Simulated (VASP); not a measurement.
# KMgF3 (Pm-3m) in VASP: a series of runs, part 2 of 2

VASP 6.6.1. Earlier steps stand in the parts before.

## (3) Relaxation of cell and atoms, PBE

This run uses another cell than the first one, of 12.59 Å³/atom, 0.945 times its volume.

INCAR

```
SYSTEM = KMgF3
  PREC = Accurate
  ENCUT = 600
  EDIFF = 1E-6
  ISMEAR = 0
  SIGMA = 0.02
  LREAL = .FALSE.
  LASPH = .TRUE.
  NELM = 80
  ALGO = Fast
  ISIF = 3
  LWAVE = .FALSE.
  LCHARG = .FALSE.
  GGA = PE
  IBRION = 2
  NSW = 100
  EDIFFG = -0.005
```

KPOINTS

```
regular mesh
0
G
  6 6 6
  0 0 0
```

POSCAR

```
KMgF3
1.0
    3.9784682300      0.0000000000      0.0000000000
    0.0000000000      3.9784682300      0.0000000000
    0.0000000000      0.0000000000      3.9784682300
K Mg F
1 1 3
Direct
    0.5000000000      0.5000000000      0.5000000000
    0.0000000000      0.0000000000      0.0000000000
    0.0000000000      0.5000000000      0.0000000000
    0.0000000000      0.0000000000      0.5000000000
    0.5000000000      0.0000000000      0.0000000000
```

Potentials or basis: VASP PAW PBE potentials, release 64 (K_sv, Mg, F).

Started as:

```bash
$ cat potpaw_PBE.64/K_sv/POTCAR potpaw_PBE.64/Mg/POTCAR potpaw_PBE.64/F/POTCAR > POTCAR
$ mpirun -np 1 vasp_std > vasp.out
```

OUTCAR:

```text
SYSTEM = KMgF3
   PREC = Accurate
   ENCUT = 600
   EDIFF = 1E-6
   ISMEAR = 0
   LREAL = .FALSE.
   LASPH = .TRUE.
   NELM = 80
   ISIF = 3
   GGA = PE
   IBRION = 2
   NSW = 100
   EDIFFG = -0.005

 ion  position               nearest neighbor table
   1  0.500  0.500  0.500-   3 2.81   4 2.81   5 2.81   3 2.81   5 2.81   4 2.81   5 2.81   5 2.81
                             3 2.81   4 2.81   3 2.81   4 2.81   2 3.45   2 3.45   2 3.45   2 3.45
   2  0.000  0.000  0.000-   3 1.99   4 1.99   5 1.99   4 1.99   3 1.99   5 1.99   1 3.45   1 3.45
                             1 3.45   1 3.45   1 3.45   1 3.45   1 3.45   1 3.45
   3  0.000  0.500  0.000-   2 1.99   2 1.99   1 2.81   1 2.81   1 2.81   1 2.81
   4  0.000  0.000  0.500-   2 1.99   2 1.99   1 2.81   1 2.81   1 2.81   1 2.81
   5  0.500  0.000  0.000-   2 1.99   2 1.99   1 2.81   1 2.81   1 2.81   1 2.81

  LATTYP: Found a simple cubic cell.
 ALAT       =     3.9784682300

  Lattice vectors:

 A1 = (   3.9784682300,   0.0000000000,   0.0000000000)
 A2 = (   0.0000000000,   3.9784682300,   0.0000000000)
 A3 = (   0.0000000000,   0.0000000000,   3.9784682300)

Analysis of symmetry for initial positions (statically):
=====================================================================
 Subroutine PRICEL returns:
[... 166 lines left out ...]

 number of electron      32.0000004 magnetization

 Free energy of the ion-electron system (eV)
  ---------------------------------------------------
  ext. energy  EPLUGINS =         0.00000000
  ---------------------------------------------------
  free energy    TOTEN  =       -24.41340479 eV

  energy without entropy =      -24.41340479  energy(sigma->0) =      -24.41340479

------------------------ aborting loop because EDIFF is reached ----------------------------------------

  FORCE on cell =-STRESS in cart. coord.  units (eV):
  Direction    XX          YY          ZZ          XY          YZ          ZX
  --------------------------------------------------------------------------------------
  -------------------------------------------------------------------------------------
  Total        1.4687212      1.4687212      1.4687212     -0.0000000     -0.0000000     -0.0000000
  in kB       37.3682082     37.3682082     37.3682082     -0.0000000     -0.0000000     -0.0000000
  external PRESSURE =      37.3682082 kB  Pullay stress =       0.0000000 kB
[... 104 lines left out ...]
--------------------------------------- Ionic step        4  -------------------------------------------

 number of electron      32.0000042 magnetization

 Free energy of the ion-electron system (eV)
  ---------------------------------------------------
  ext. energy  EPLUGINS =         0.00000000
  ---------------------------------------------------
  free energy    TOTEN  =       -24.44880161 eV

  energy without entropy =      -24.44880161  energy(sigma->0) =      -24.44880161

 E-fermi :  -1.6879     XC(G=0):  -9.4668

 val. band max:       -1.8201236700   @ k =   0.5000   0.5000   0.5000
 cond. band min:       5.1597299325   @ k =   0.0000   0.0000   0.0000
 fundamental gap:      6.9798536025
 Fermi energy:        -1.6879260525

 k-point     1 :       0.0000    0.0000    0.0000
  band No.  band energies     occupation
      1     -27.5639      2.00000
      2     -21.8257      2.00000
      3     -21.2280      2.00000
      4     -21.2280      2.00000
      5     -11.0504      2.00000
      6     -11.0504      2.00000
[... 481 lines left out ...]
  FREE ENERGIE OF THE ION-ELECTRON SYSTEM (eV)
  ---------------------------------------------------
  free  energy   TOTEN  =       -24.4488016083 eV

  energy  without entropy=      -24.4488016083  energy(sigma->0) =      -24.44880161

 reached required accuracy - stopping structural energy minimisation
```

OSZICAR:

```text
N       E                     dE             d eps       ncg     rms          rms(c)
DAV:   1     0.270701825334E+03    0.27070E+03   -0.19368E+04   824   0.172E+03
DAV:   2    -0.132780106164E+02   -0.28398E+03   -0.27527E+03  1064   0.414E+02
DAV:   3    -0.257925237055E+02   -0.12515E+02   -0.12478E+02   972   0.876E+01
DAV:   4    -0.266147694559E+02   -0.82225E+00   -0.82076E+00  1412   0.128E+01
[... 47 lines left out ...]
RMM:   3    -0.244488056033E+02    0.18643E-04   -0.20261E-04   800   0.112E-01    0.286E-02
RMM:   4    -0.244488003959E+02    0.52074E-05   -0.24788E-05   835   0.381E-02    0.114E-02
RMM:   5    -0.244488002538E+02    0.14216E-06   -0.11334E-05   820   0.248E-02    0.905E-03
RMM:   6    -0.244488012663E+02   -0.10126E-05   -0.33768E-06   557   0.118E-02    0.119E-03
RMM:   7    -0.244488016083E+02   -0.34200E-06   -0.76364E-07   445   0.512E-03
   4 F= -.24448802E+02 E0= -.24448802E+02  d E =-.353968E-01
```

It took 92 s on 1 thread of Intel Xeon Platinum 8375C at 2.90GHz (Ice Lake), shared host; peak memory 0.19 GiB.

What came out:

* Free energy: -24.4488 eV
* Relaxed volume: 13.24 Å³/atom
* Relaxed cell: a = 4.045 Å, b = 4.045 Å, c = 4.045 Å, α = 90.00°, β = 90.00°, γ = 90.00°
* Space group after relaxing (to 0.05 Å): Pm-3m (No. 221)
* Energy gained by relaxing: 7.1 meV/atom
* Ionic steps: 4
* Pressure after relaxing: 0.0 GPa
* Band gap on the k mesh: 6.98 eV, indirect (least direct gap 7.30 eV)

The path:
```tsv
step	energy change (eV)	largest force (eV/Å)	pressure (GPa)	volume (Å³)
1	0.0000	0.0000	3.74	62.97
2	-0.0346	0.0000	0.54	65.69
3	-0.0354	0.0000	-0.10	66.28
4	-0.0354	0.0000	-0.01	66.18
```

Final structure:
```cif
data_structure
_symmetry_space_group_name_H-M 'P 1'
_symmetry_Int_Tables_number 1
_cell_length_a 4.0450
_cell_length_b 4.0450
_cell_length_c 4.0450
_cell_angle_alpha 90.000
_cell_angle_beta 90.000
_cell_angle_gamma 90.000
_cell_volume 66.18
loop_
_atom_site_label
_atom_site_type_symbol
_atom_site_fract_x
_atom_site_fract_y
_atom_site_fract_z
_atom_site_occupancy
K1 K 0.50000 0.50000 0.50000 1
Mg1 Mg 0.00000 0.00000 0.00000 1
F1 F 0.00000 0.50000 0.00000 1
F2 F 0.00000 0.00000 0.50000 1
F3 F 0.50000 0.00000 0.00000 1
```

Levels at points of the mesh, in eV from the valence-band top:
```
           k point  band 12  band 13  band 14  band 15  band 16  band 17  band 18  band 19  band 20
(0.00, 0.00, 0.00)    -0.58    -0.58    -0.32    -0.32    -0.32     6.98    10.02    10.02    12.12
(0.50, 0.00, 0.00)    -0.81    -0.81    -0.80    -0.50    -0.50     9.84    10.00    11.00    12.60
(0.50, 0.50, 0.00)    -0.96    -0.96    -0.86    -0.86    -0.02    10.65    11.48    12.22    12.22
(0.50, 0.50, 0.50)    -1.08    -1.08     0.00     0.00     0.00    10.27    10.27    10.27    13.77
```

## (4) Single point, PBE (the perfect crystal in a cell of 20 atoms)

INCAR

```
PREC = Accurate ; ENCUT = 520
EDIFF = 1E-6 ; ISMEAR = 0
SIGMA = 0.02 ; LREAL = Auto
LASPH = T ; NELM = 100
ALGO = Fast ; ISIF = 2
LWAVE = F ; LCHARG = F
GGA = PE ; NBANDS = 80
```

KPOINTS

```
Automatic mesh
0
Gamma
  2 2 2
  0.5 0.5 0.5
```

POSCAR

```
KMgF3
1.0
   -4.0538824298      4.0538824298      4.0538824298
    4.0538824298     -4.0538824298      4.0538824298
    4.0538824298      4.0538824298     -4.0538824298
K Mg F
4 4 12
Direct
    0.5000000000      0.5000000000      0.5000000000
    0.0000000000      0.0000000000      0.5000000000
    0.0000000000      0.5000000000      0.0000000000
    0.5000000000      0.0000000000      0.0000000000
    0.5000000000      0.5000000000      0.0000000000
    0.0000000000      0.0000000000      0.0000000000
    0.0000000000      0.5000000000      0.5000000000
    0.5000000000      0.0000000000      0.5000000000
    0.2500000000      0.0000000000      0.2500000000
    0.7500000000      0.5000000000      0.2500000000
    0.7500000000      0.0000000000      0.7500000000
    0.2500000000      0.5000000000      0.7500000000
    0.7500000000      0.2500000000      0.5000000000
    0.2500000000      0.7500000000      0.5000000000
    0.2500000000      0.2500000000      0.0000000000
    0.7500000000      0.7500000000      0.0000000000
    0.0000000000      0.2500000000      0.2500000000
    0.5000000000      0.7500000000      0.2500000000
    0.5000000000      0.2500000000      0.7500000000
    0.0000000000      0.7500000000      0.7500000000
```

Started as:

```bash
$ cat potpaw_PBE.64/K_sv/POTCAR potpaw_PBE.64/Mg/POTCAR potpaw_PBE.64/F/POTCAR > POTCAR
$ mpirun -np 1 vasp_std > vasp.out
```

Run time: 3.5 min. Hardware: 1 thread of Intel Xeon Platinum 8375C at 2.90GHz (Ice Lake), shared host; peak memory 0.39 GiB.

Results (log left out):

```yaml
Free_energy: -97.8097 eV
Pressure: -0.3 GPa
Band_gap_on_the_k_mesh: 7.93 eV
```

Levels at points of the mesh, in eV from the valence-band top:
| k point | band 61 | band 62 | band 63 | band 64 | band 65 | band 66 | band 67 | band 68 |
| --- | --- | --- | --- | --- | --- | --- | --- | --- |
| (0.25, 0.25, 0.25) | -0.29 | -0.29 | -0.29 | -0.29 | 9.25 | 9.25 | 9.25 | 9.25 |

Caveat: the k mesh is coarse (spacing up to 0.55 Å⁻¹), so the values aren't converged. A k mesh can miss the band edges.

## (5) The runs side by side

| task | cell | k mesh | cutoff (eV) | mesh quality | gap on the mesh (eV) | pressure (GPa) |
| --- | --- | --- | --- | --- | --- | --- |
| single point | Pm-3m, 13.32 Å³/atom | 6 × 6 × 6 | 520 | not flagged | 6.93 | -0.4 |
| relaxation of cell and atoms | relaxed | 6 × 6 × 6 | 600 | not flagged | 6.98 | 0.0 |
| single point | the perfect crystal in a cell of 20 atoms | 2 × 2 × 2, shifted | 520 | coarse | 7.93 | -0.3 |

Alike in all rows: level PBE; potentials or basis VASP PAW PBE potentials, release 64 (K_sv, Mg, F); no spin polarisation; smearing gaussian 0.02 eV.

Caveats: some runs use coarse meshes.

Absolute energies hang on the potentials; compare differences alone.
